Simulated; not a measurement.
# Polymorphs and borrowed structures of NbS2Br2

NbS2Br2 was placed in 5 structures, taken from a database of computed structures, borrowed from other compounds or built from prototypes, and relaxed with PBEsol and then r2SCAN+rVV10 in a plane-wave code, symmetry kept. Energies are static, from a final single point; gaps are the least over its mesh and special points. Computed values for non-magnetic cells; some structures come from databases, others from prototypes and may be hypothetical.

| start | ends in | volume (Å³/atom) | energy, r2SCAN+rVV10 (meV/atom) | gap, r2SCAN+rVV10 (eV) | shaken (PBEsol) |
| --- | --- | --- | --- | --- | --- |
| CaGa2P2 type (No. 194) | P6_3/mmc | 22.62 | 624 | metal | not tested |
| database cell C2/m (10 atoms) | C2/m | 24.32 | 0 | 1.61 | not tested |
| CaBe2N2 type (No. 140) | I4/mcm | 22.56 | 2270 | metal | not tested |
| BaAg2O2 type (No. 141) | I4_1/amd | 19.72 | 1505 | metal | not tested |
| database cell P-1 (10 atoms) | P-1 | 24.46 | 0 | 1.70 | not tested |

Energies count from the lowest cell; the last column tells what a randomly displaced small cell does when relaxed without symmetry, which tests only the distortions that fit it.

The two lowest cells, from database cell C2/m (10 atoms) and database cell P-1 (10 atoms), differ by 0 meV an atom, too little for a functional to decide. Other structures, not tried here, could lie lower.

The cells in order of energy (the first three):
- database cell C2/m (10 atoms): C2/m, 24.32 Å³ an atom. Around Nb lie 4 S at 2.48–2.49 Å and 4 Br at 2.73–2.76 Å and 1 Nb at 2.85 Å; around S lie 1 S at 2.01 Å and 2 Nb at 2.49 Å; around S lie 1 S at 2.01 Å and 2 Nb at 2.48 Å; around Br lie 2 Nb at 2.73–2.76 Å.
- database cell P-1 (10 atoms): P-1, 24.46 Å³ an atom. Around Nb lie 4 S at 2.48–2.49 Å and 4 Br at 2.73–2.77 Å and 1 Nb at 2.85 Å; around S lie 1 S at 2.01 Å and 2 Nb at 2.48 Å; around S lie 1 S at 2.01 Å and 2 Nb at 2.49 Å; around Br lie 2 Nb at 2.74–2.77 Å; around Br lie 2 Nb at 2.73–2.76 Å.
- CaGa2P2 type (No. 194): P6_3/mmc, 22.62 Å³ an atom. Nb has 6 Br at 2.67 Å; S has 1 S at 1.89 Å; Br has 3 Nb at 2.67 Å.

The lowest symmetric cell:
```xyz
10
Lattice="3.2968 -5.6784 -0.0059 3.2968 5.6784 -0.0059 -2.3765 0.0000 6.5007" Properties=species:S:1:pos:R:3 pbc="T T T"
Nb    3.2968   -4.2518   -0.0059
Nb    3.2968    4.2518   -0.0059
S     4.0240    0.0000    4.4558
S     0.1931    0.0000    2.0332
S     1.8331    0.0000    0.8650
S     2.3840    0.0000    5.6240
Br    4.5148    2.3131    1.5285
Br    4.5148   -2.3131    1.5285
Br   -0.2978   -2.3131    4.9605
Br   -0.2978    2.3131    4.9605
```

Spin-orbit coupling is left out.

Wall-clock times with 10 atoms in the input: r2SCAN+rVV10 single point (5 runs), 26 to 94 s each; PBEsol relaxation (5 runs), 51 s to 3.2 min each; r2SCAN+rVV10 relaxation (5 runs), 91 s to 6.2 min each. They ran on 4 threads of various AMD EPYC, Arm Neoverse and Intel Xeon processors. Launch command: `dft run input.yaml --threads 4 --pin off --max-ram 4608MiB --backend cpu --events-out ev --progress --plain --runs-dir out`. The times give a sense of scale, and aren't a controlled comparison. The hosts were shared, so the times are rough. The program was a development build.
